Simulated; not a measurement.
All numbers below come from an electronic-structure code, DFT PBE, scalar-relativistic, plane waves, PAW. Cutoff 420 eV, Γ-centred meshes of about 0.25 Å⁻¹ or finer for metals and 0.3 Å⁻¹ for insulators (2π included), Gaussian smearing. No spin polarisation. Cell and atoms relax within the symmetry of the start, first on a coarse mesh.

One candidate of a structure search for NaHF₂ was built on the sites of a database cell of HoNiC2 (Amm2), with a guessed size:

```cif
data_structure
_symmetry_space_group_name_H-M 'Amm2'
_symmetry_Int_Tables_number 38
_cell_length_a 3.4051
_cell_length_b 4.2816
_cell_length_c 5.7071
_cell_angle_alpha 90.000
_cell_angle_beta 90.000
_cell_angle_gamma 90.000
_cell_volume 83.21
loop_
_atom_site_label
_atom_site_type_symbol
_atom_site_symmetry_multiplicity
_atom_site_Wyckoff_symbol
_atom_site_fract_x
_atom_site_fract_y
_atom_site_fract_z
_atom_site_occupancy
Na1 Na 2 a 0.00000 0.50000 0.50157 1
H1 H 2 b 0.50000 0.50000 0.11138 1
F1 F 4 e 0.50000 0.65318 0.80152 1
```

**Question.** Where does the relaxation end?

**Answer.** It goes from Amm2 at 10.4 Å³/atom to Amm2 at 12.3 Å³/atom. Conventional cell: a = 3.195 Å, b = 5.141 Å, c = 6.005 Å. Around Na lie 4 F at 2.32 Å, 2 H at 2.73 Å and 4 F at 2.88 Å; around H lie 2 F at 1.14 Å; around F lie 1 H at 1.14 Å, 1 F at 2.28 Å and 2 Na at 2.32 Å.

```
CELL_PARAMETERS angstrom
3.19541 0.00000 0.00000
0.00000 2.57033 3.00270
0.00000 -2.57033 3.00270
ATOMIC_POSITIONS crystal
Na 0.00000 0.07191 0.07191
H 0.50000 0.70357 0.70357
F 0.50000 0.49872 0.94180
F 0.50000 0.94180 0.49872
```

**Question.** How far does this end lie above the lowest NaHF₂ cell of the search, and what is that cell?

**Answer.** It lies 79 meV/atom above the lowest cell, into which a cell as deposited in COD also relaxes. Space group R-3m (No. 166), trigonal, a = 3.532 Å, c = 13.873 Å. Around Na lie 6 F at 2.35 Å; H has 2 F at 1.15 Å; F has 1 H at 1.15 Å, 1 F at 2.29 Å and 3 Na at 2.35 Å. Counting F or H atoms around Na (for each partner element, those within 1.25 times its shortest distance or 1.15 times the sum of covalent radii, where it is the nearest in units of that sum or under 1.3; a plus sign parts groups by distance over the sum of covalent radii), the guess's end has Na 4+4 and the lowest cell has Na 6. The lowest cell has 12.5 Å³/atom and a gap of 6.81 eV on its mesh, against a gap of 6.22 eV for the guess's end.

Kohn–Sham gaps at this level usually fall short of measured ones. With hydrogen, zero-point motion can shift such differences by 10 meV/atom or more. The guess's end is held by its symmetry and can be a saddle point. Forms with larger cells weren't tried and may lie lower. Some types were kept out of the candidates beforehand, so the set may lack a known form.

Timing: 5 of the runs behind this (PBE cell relaxation; inputs of 4 atoms) took 21 to 39 s of wall time each (median 29 s), on one thread of Arm Neoverse V2. Launch command: `dft run input.yaml --threads 1 --pin off --max-ram 2560MiB --backend cpu --events-out ev --progress --plain --runs-dir out`. The hosts were shared, so the times are rough. The program was a development build.
